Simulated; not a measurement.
# ZrO2: checks on the settings of a gradient run

More tests of how the quadrupolar parameters of ZrO2 respond to changes of cell, atoms or settings. The cell is a structure deposited in the COD. Its positions were relaxed in an earlier run. Planned: a check of hubbard with ecutwfc; a check of width.

Computed with an electronic-structure code (DFT, PBE, plane-wave PAW, default files, scalar-relativistic, as far as a step names no other, unless a step's input says otherwise).

## (1) The starting structure

It takes space group Pca2_1 (No. 29, orthorhombic). Conventional cell: a = 5.260 Å, b = 5.068 Å, c = 5.077 Å, α = 90.00°, β = 90.00°, γ = 90.00°. Around Zr (site symmetry 1) lie 7 O at 2.04 to 2.26 Å. O (site symmetry 1) is surrounded by 3 Zr at 2.04 to 2.16 Å. O (site symmetry 1) has 4 Zr at 2.13 to 2.26 Å as nearest neighbours.

Coordinates:

```cif
data_structure
_symmetry_space_group_name_H-M 'P 1'
_symmetry_Int_Tables_number 1
_cell_length_a 5.2600
_cell_length_b 5.0680
_cell_length_c 5.0770
_cell_angle_alpha 90.000
_cell_angle_beta 90.000
_cell_angle_gamma 90.000
_cell_volume 135.34
loop_
_atom_site_label
_atom_site_type_symbol
_atom_site_fract_x
_atom_site_fract_y
_atom_site_fract_z
_atom_site_occupancy
Zr1 Zr 0.96898 0.73294 0.75353 1
Zr2 Zr 0.03102 0.26706 0.25353 1
Zr3 Zr 0.46898 0.26706 0.75353 1
Zr4 Zr 0.53102 0.73294 0.25353 1
O1 O 0.63148 0.92871 0.88941 1
O2 O 0.36852 0.07129 0.38941 1
O3 O 0.13148 0.07129 0.88941 1
O4 O 0.86852 0.92871 0.38941 1
O5 O 0.76717 0.46097 0.00106 1
O6 O 0.23283 0.53903 0.50106 1
O7 O 0.26717 0.53903 0.00106 1
O8 O 0.73283 0.46097 0.50106 1
```

The earlier run gave: gap on the mesh 3.91 eV, largest force 0.011 eV/Å, pressure 5.5 GPa.

Like atoms gathered into sites:

```tsv
site	atoms	first shell	V_zz (10²¹ V/m²)	η	C_Q (MHz)
Zr	1, 2, 3, 4	7 O at 2.04–2.26 Å	4.42	0.82	-18.8 (⁹¹Zr)
O5	5, 6, 7, 8	3 Zr at 2.04–2.16 Å; also 1 Zr at 3.28 Å	-2.53	0.65	1.57 (¹⁷O)
O9	9, 10, 11, 12	4 Zr at 2.13–2.26 Å	2.09	0.23	-1.29 (¹⁷O)
```

V_zz is the principal component of the electric field gradient with the largest magnitude, η = (V_xx − V_yy)/V_zz and C_Q = eQV_zz/h. Q values from Pyykkö, Mol. Phys. 116, 1328 (2018).

## (2) Settings changed: hamiltonian.hubbard changed, basis.ecutwfc = 29.4 Ry

input.yaml

```yaml
crystal:
  lattice:
    - [5.26, 0.0, 0.0]
    - [0.0, 5.068, 0.0]
    - [0.0, 0.0, 5.077]
  atoms:
    - { symbol: Zr, position: [0.9689847542, 0.7329413382, 0.7535306187] }
    - { symbol: Zr, position: [0.0310152458, 0.2670586618, 0.2535306187] }
    - { symbol: Zr, position: [0.4689847542, 0.2670586618, 0.7535306187] }
    - { symbol: Zr, position: [0.5310152458, 0.7329413382, 0.2535306187] }
    - { symbol: O, position: [0.6314843328, 0.9287076899, 0.8894102066] }
    - { symbol: O, position: [0.3685156672, 0.0712923101, 0.3894102066] }
    - { symbol: O, position: [0.1314843328, 0.0712923101, 0.8894102066] }
    - { symbol: O, position: [0.8685156672, 0.9287076899, 0.3894102066] }
    - { symbol: O, position: [0.7671721581, 0.4609681255, 0.0010591747] }
    - { symbol: O, position: [0.2328278419, 0.5390318745, 0.5010591747] }
    - { symbol: O, position: [0.2671721581, 0.5390318745, 0.0010591747] }
    - { symbol: O, position: [0.7328278419, 0.4609681255, 0.5010591747] }
kpoints:
  mp_grid: { grid: [4, 4, 4] }
scf:
  occupations: { method: fermi_dirac, width: 0.02 }
hamiltonian:
  xc: pbe
  pseudopotentials: { kind: paw }
  hubbard: { sites: [{ species: Zr, l: d, u_eff: 4.0 }], double_counting: fll }
output:
  forces: true
  stress: true
  populations: true
  efg:
    quadrupole_moments_barn: { Zr: -0.176, O: -0.02558 }
    contact_densities: true
basis:
  ecutwfc: "29.4 Ry"
```

On the command line:

```sh
> dft run input.yaml --threads 1 --pin off --max-ram 3072MiB --backend cpu --events-out ev --progress --plain --runs-dir out
```

Log:

```text
Warning: basis.ecutwfc = 400.00737781602356 eV is below the records' recommended 420 eV, and the density's cutoff is lower with it unless basis.ecutrho_ratio is high enough to keep the records' density cutoff: compare with a run at a higher cutoff
Warning: RAYON_NUM_THREADS=1 ignored (pool sized by the plan → 1); use --threads N
Zr: projections on atomic orbitals take those of the free atom [Ar 3d10] 4s2 4p6 4d2 5s2, of charge +0.00 (hamiltonian.pseudopotentials.projection_atoms); the dataset's partial waves leave at most 4.4e-6 of an orbital's norm unspanned inside its sphere
O: projections on atomic orbitals take those of the free atom [He] 2s2 2p4, of charge +0.00 (hamiltonian.pseudopotentials.projection_atoms); the dataset's partial waves leave at most 1.9e-8 of an orbital's norm unspanned inside its sphere
Zr: output.efg is read without spin–orbit coupling, which moves field gradients at and beside such atoms by some per cent and up to a factor of two; PAW files take it under magnetization.noncollinear and magnetization.spin_orbit
Engine: dft, aarch64-unknown-linux-gnu
Pseudopotentials: kind: paw
Pseudopotential: Zr, paw, valence charge 12, recommended cutoff 420 eV (normal), Zr.paw
Pseudopotential: O, paw, valence charge 6, recommended cutoff 420 eV (normal), O.paw
Functional definition: PBE
  parameter kappa = 0.804
  parameter beta = 0.06672455060314922
  exchange = pbe_x(kappa = kappa, mu = beta*pi^2/3)
  correlation = pbe_c(beta = beta)
Crystal: 12 atoms, lattice volume = 135.341 Å³
Basis set: ecut = 400.00737781602356 eV, 2461 PW (Γ), exchange–correlation on 72×72×72 points (8 copies of the dense FFT grid, shifted against one another)
Bands: 60, of which v1, the nominal top of the filled ones, is band 48 counted from 1 (47 counted from 0)
Symmetry: 4 space group operations
Space group: Pca21 (ITA 29), of the structure as read, at distance tolerance 5.1e-5 Å
k-points: 27 of 64 (time reversal used)
Non-local potential: Zr, projectors of the file, l = 0: 3, l = 1: 2, l = 2: 2, l = 3: 2
Non-local potential: O, projectors of the file, l = 0: 2, l = 1: 2, l = 2: 1
PAW form: soft (Blöchl's): semilocal exchange-correlation on the pseudo side does not see the compensation charge
PAW one-centre angular grid: Zr, 590 points (default); XC on 64 Gauss nodes
PAW one-centre angular grid: O, 110 points (default); XC on 64 Gauss nodes
Initial density: superposition of atomic densities (chi_scale 0.1, normalization cell, long waves of neutral atoms under a Hubbard term (reshape's long-wave potential 0.01 eV rms, cloud 2.41 Å wide))
Initial wavefunctions: pseudopotential atomic-orbital guess
Functional: x = pbe(κ = 0.804, μ = 0.2195149727645171), c = pbe(β = 0.06672455060314922)
SCF iter   1: F=—  HF=-21283.621465 eV  |F-HF|=—  |Δ(HF+E_count)|=         —  Δρ=7.46e-2  dr2=7.66e0  ethr=3.10e-3  ⟨swp⟩=5.3  Hψ=5996  notcnv=0
preconditioner: auto → Resta (q_TF=auto, 2.577 Å⁻¹)  ε∞=3.9  [insulator: Δε(μ)=5.119 eV  Ē_g=17.732 eV  σ=0.020 eV  W_gap=1.00  n_scr=32 (ndim 8)  ℏωp=29.9 eV  f_vac=0.000  D(μ)=0.00/eV (n_scr^D=0)  ε∞_Penn≈3.9]
SCF iter   2: F=—  HF=-21282.468249 eV  |F-HF|=—  |Δ(HF+E_count)|=    1.15e0  Δρ=3.96e-2  dr2=1.09e0  ethr=3.10e-3  ⟨swp⟩=2.1  Hψ=2906  notcnv=0  defer=148
SCF iter   3: F=—  HF=-21282.528175 eV  |F-HF|=—  |Δ(HF+E_count)|=   5.99e-2  Δρ=1.90e-2  dr2=3.69e-1  ethr=1.14e-3  ⟨swp⟩=2.4  Hψ=1886  notcnv=0  defer=148
SCF iter   4: F=—  HF=-21282.597289 eV  |F-HF|=—  |Δ(HF+E_count)|=   6.91e-2  Δρ=2.50e-3  dr2=7.13e-3  ethr=3.84e-4  ⟨swp⟩=2.8  Hψ=2750  notcnv=0  defer=148
SCF iter   5: F=—  HF=-21282.603829 eV  |F-HF|=—  |Δ(HF+E_count)|=   6.54e-3  Δρ=1.93e-3  dr2=4.13e-3  ethr=7.43e-6  ⟨swp⟩=2.0  Hψ=2513  notcnv=0  defer=148
SCF iter   6: F=—  HF=-21282.603359 eV  |F-HF|=—  |Δ(HF+E_count)|=   4.70e-4  Δρ=4.39e-4  dr2=2.07e-4  ethr=4.31e-6  ⟨swp⟩=2.0  Hψ=2396  notcnv=0  defer=148
SCF iter   7: F=—  HF=-21282.603485 eV  |F-HF|=—  |Δ(HF+E_count)|=   1.26e-4  Δρ=8.91e-5  dr2=8.47e-6  ethr=2.16e-7  ⟨swp⟩=2.1  Hψ=2281  notcnv=0  defer=144
SCF iter   8: F=—  HF=-21282.603500 eV  |F-HF|=—  |Δ(HF+E_count)|=   1.46e-5  Δρ=1.26e-5  dr2=2.03e-7  ethr=8.83e-9  ⟨swp⟩=2.0  Hψ=2564  notcnv=0  defer=144
SCF iter   9: F=-21282.603500 eV  HF=-21282.603500 eV  |F-HF|=5.39e-9  |Δ(HF+E_count)|=   3.12e-7  Δρ=1.98e-6  dr2=4.66e-9  ethr=1.04e-10  ⟨swp⟩=11.5  Hψ=7214  notcnv=0
SCF 1 converged in 9 iterations: F = -21282.603500 eV  dr2 = 4.66e-9
SCF converged after 9 iterations
Free energy (F): -21282.603500 eV
Harris-Foulkes:  -21282.603500 eV  (|F-HF|=5.39e-9)
Internal energy: -21282.603500 eV  (E = F + TS)
E sigma→0 (E₀):  -21282.603500 eV
Fermi energy:    13.929282 eV
--- Per-component energies (eV) ---
  E_band       = -282.095986
  E_kinetic    = 2759.188258
  E_local      = -4724.489129  (includes V_loc(G=0)·N_el)
  E_nonlocal   = 681.557443
  E_hartree    = 1563.475370
  E_xc         = -1250.190975
  E_vxc        = -1534.118472  (∫ρ·V_xc dr)
  E_hubbard    = 12.643432  (on-site DFT+U / exact-exchange correction)
  E_vhub       = 9.206696  (the Hubbard potential's part of the band-sum identity)
  E_paw        = -13075.802494  (= ΣΔE_a)
  E_vpaw       = -600.412742  (= ΣTr[D̂ρ^β])
  E_aug_tail   = 0.020062  (compensation charges beyond the density's cutoff)
  E_ewald      = -7249.005468
  E_smearing   = -0.000000  (= −TS)
  E_closure    = 0.000000  (closes the sum)
  Σ components = -21282.603500   (vs F -21282.603500, Δ=0.00e0)
--- Forces (eV/Å), atoms counted from 1 ---
  atom   1  Zr    -0.00788672     0.01321415    -0.18351747
  atom   2  Zr     0.00788672    -0.01321415    -0.18351747
  atom   3  Zr    -0.00788672    -0.01321415    -0.18351747
  atom   4  Zr     0.00788672     0.01321415    -0.18351747
  atom   5  O      0.07674268    -0.14595458     0.08061561
  atom   6  O     -0.07674268     0.14595458     0.08061561
  atom   7  O      0.07674268     0.14595458     0.08061561
  atom   8  O     -0.07674268    -0.14595458     0.08061561
  atom   9  O     -0.12989299    -0.00383452     0.10289697
  atom  10  O      0.12989299     0.00383452     0.10289697
  atom  11  O     -0.12989299     0.00383452     0.10289697
  atom  12  O      0.12989299    -0.00383452     0.10289697
  max |Σ_I F_I| component: 1.95e-5 eV/Å
--- Stress (GPa, compression-positive) ---
       10.690710       0.000000       0.000000
        0.000000      10.721192       0.000000
        0.000000       0.000000      10.375046
  P = ⅓ Tr σ = 10.5956 GPa (105.956 kbar)
--- PAW observables at the nuclei: V_zz in 10²¹ V/m², potentials from the cell's mean, atoms counted from 1 ---
  atom   1  Zr V_zz =    +4.468355   η = 0.8697   by run symmetry: allowed   C_q = -19.0158 MHz
            electrostatic potential = -5925.683315 V   contact ρ = 490533.604177 e/Å³
  atom   2  Zr V_zz =    +4.468355   η = 0.8697   by run symmetry: allowed   C_q = -19.0158 MHz
            electrostatic potential = -5925.683315 V   contact ρ = 490533.604177 e/Å³
  atom   3  Zr V_zz =    +4.468355   η = 0.8697   by run symmetry: allowed   C_q = -19.0158 MHz
            electrostatic potential = -5925.683315 V   contact ρ = 490533.604177 e/Å³
  atom   4  Zr V_zz =    +4.468355   η = 0.8697   by run symmetry: allowed   C_q = -19.0158 MHz
            electrostatic potential = -5925.683315 V   contact ρ = 490533.604177 e/Å³
  atom   5  O  V_zz =    -2.945096   η = 0.3499   by run symmetry: allowed   C_q = +1.8216 MHz
            electrostatic potential = -629.267327 V   contact ρ = 2156.535328 e/Å³
  atom   6  O  V_zz =    -2.945096   η = 0.3499   by run symmetry: allowed   C_q = +1.8216 MHz
            electrostatic potential = -629.267327 V   contact ρ = 2156.535328 e/Å³
  atom   7  O  V_zz =    -2.945096   η = 0.3499   by run symmetry: allowed   C_q = +1.8216 MHz
            electrostatic potential = -629.267327 V   contact ρ = 2156.535328 e/Å³
  atom   8  O  V_zz =    -2.945096   η = 0.3499   by run symmetry: allowed   C_q = +1.8216 MHz
            electrostatic potential = -629.267327 V   contact ρ = 2156.535328 e/Å³
  atom   9  O  V_zz =    +1.943736   η = 0.2736   by run symmetry: allowed   C_q = -1.2022 MHz
            electrostatic potential = -628.848125 V   contact ρ = 2156.290518 e/Å³
  atom  10  O  V_zz =    +1.943736   η = 0.2736   by run symmetry: allowed   C_q = -1.2022 MHz
            electrostatic potential = -628.848125 V   contact ρ = 2156.290518 e/Å³
  atom  11  O  V_zz =    +1.943736   η = 0.2736   by run symmetry: allowed   C_q = -1.2022 MHz
            electrostatic potential = -628.848125 V   contact ρ = 2156.290518 e/Å³
  atom  12  O  V_zz =    +1.943736   η = 0.2736   by run symmetry: allowed   C_q = -1.2022 MHz
            electrostatic potential = -628.848125 V   contact ρ = 2156.290518 e/Å³
--- Band table (eV; the first three rows and the last of 27) ---
  k-point 0: bands = ["-36.7526", "-36.6864", "-36.6852", "-36.6815", "-15.2594", "-15.2579", "-15.2393", "-14.8658", "-14.7919", "-14.7728", "-14.7672", "-14.7400", "-14.7208", "-14.5999", "-14.5812", "-14.5747", "-6.1993", "-4.9228", "-4.7364", "-4.7210", "-4.1410", "-4.0694", "-4.0687", "-3.9310", "6.6387", "6.6939", "6.7739", "7.1687", "7.3367", "7.4060", "8.6301", "8.6496", "8.6699", "8.7635", "9.1175", "9.3577", "9.6217", "9.6229", "9.8073", "10.1644", "10.1825", "10.4949", "10.6645", "10.6948", "10.9241", "11.3367", "11.5100", "11.6253", "16.6858", "16.8422", "16.9408", "17.2357", "17.3822", "17.5309", "17.6030", "17.8140", "17.8966", "17.9848", "18.4559", "18.5423"]
  k-point 1: bands = ["-36.7428", "-36.6910", "-36.6884", "-36.6878", "-15.1905", "-15.1890", "-15.1817", "-14.9297", "-14.8289", "-14.7781", "-14.7760", "-14.7478", "-14.6897", "-14.6520", "-14.6220", "-14.6031", "-5.9351", "-4.8856", "-4.7826", "-4.7545", "-4.2610", "-4.0607", "-4.0588", "-3.9981", "6.6897", "6.8780", "7.1392", "7.2831", "7.5233", "7.8215", "8.2900", "8.3005", "8.5842", "8.7986", "8.8623", "9.4500", "9.4821", "9.5474", "9.6723", "10.0540", "10.1838", "10.3204", "10.5610", "10.7455", "10.8934", "11.2818", "11.4329", "11.4916", "16.4743", "16.8519", "16.8583", "17.2000", "17.3313", "17.5627", "17.6531", "17.6803", "18.3002", "18.4079", "18.5418", "18.5629"]
  k-point 2: bands = ["-36.7167", "-36.7167", "-36.6905", "-36.6905", "-15.0688", "-15.0688", "-15.0613", "-15.0613", "-14.9024", "-14.9024", "-14.7573", "-14.7573", "-14.6649", "-14.6649", "-14.6490", "-14.6490", "-5.3066", "-5.3066", "-4.8104", "-4.8104", "-4.1756", "-4.1756", "-4.0512", "-4.0512", "6.9298", "6.9298", "7.7343", "7.7343", "7.7933", "7.7933", "8.1521", "8.1521", "8.3953", "8.3953", "9.1502", "9.1502", "9.1970", "9.1970", "9.7172", "9.7172", "9.9959", "9.9959", "10.7209", "10.7209", "11.2492", "11.2492", "11.3732", "11.3732", "16.4076", "16.4076", "16.9571", "16.9571", "17.5972", "17.5972", "17.6878", "17.6878", "18.5579", "18.5579", "18.5945", "18.5945"]
  k-point 26: bands = ["-36.6907", "-36.6907", "-36.6907", "-36.6907", "-15.2383", "-15.2383", "-15.2383", "-15.2383", "-14.6805", "-14.6805", "-14.6805", "-14.6805", "-14.6356", "-14.6356", "-14.6356", "-14.6356", "-5.1423", "-5.1423", "-5.1423", "-5.1423", "-4.0387", "-4.0387", "-4.0387", "-4.0387", "7.6250", "7.6250", "7.6250", "7.6250", "7.9264", "7.9264", "7.9264", "7.9264", "8.8560", "8.8560", "8.8560", "8.8560", "9.5760", "9.5760", "9.5760", "9.5760", "10.1731", "10.1731", "10.1731", "10.1731", "10.8083", "10.8083", "10.8083", "10.8083", "16.4434", "16.4434", "16.4434", "16.4434", "17.4325", "17.4325", "17.4325", "17.4325", "18.1018", "18.1018", "18.1018", "18.1018"]
Occupation matrices written to <dir>
--- Löwdin populations: 12 sites ---
  site symbol       q [e]
     0     Zr     10.3858
     1     Zr     10.3858
     2     Zr     10.3858
     3     Zr     10.3858
     4      O      6.7495
     5      O      6.7495
     6      O      6.7495
     7      O      6.7495
     8      O      6.7491
     9      O      6.7491
    10      O      6.7491
    11      O      6.7491
  spilling = 0.004819 (of n_electrons = 96.000000)
```

Run time: 34 s. Hardware: 1 thread of Arm Neoverse V1, shared host; peak memory 0.54 GiB.

At the end: gap on the mesh 4.64 eV, largest force 0.184 eV/Å, pressure 10.6 GPa.

Beside the values of step 1 (V_zz in 10²¹ V/m²):

```tsv
site	atoms	V_zz, PBE relaxed	V_zz, new settings	η, PBE relaxed	η, new settings
Zr	1, 2, 3, …	4.42	4.47	0.82	0.87
O5	5, 6, 7, …	-2.53	-2.95	0.65	0.35
O9	9, 10, 11, …	2.09	1.94	0.23	0.27
```

The sizes of the gradients above 0.15 moved by 7 % in the median, 16 % at the site that moves most (small gradients counted from 0.15; O5, -2.53 to -2.95).

[end of part 1 of 2]
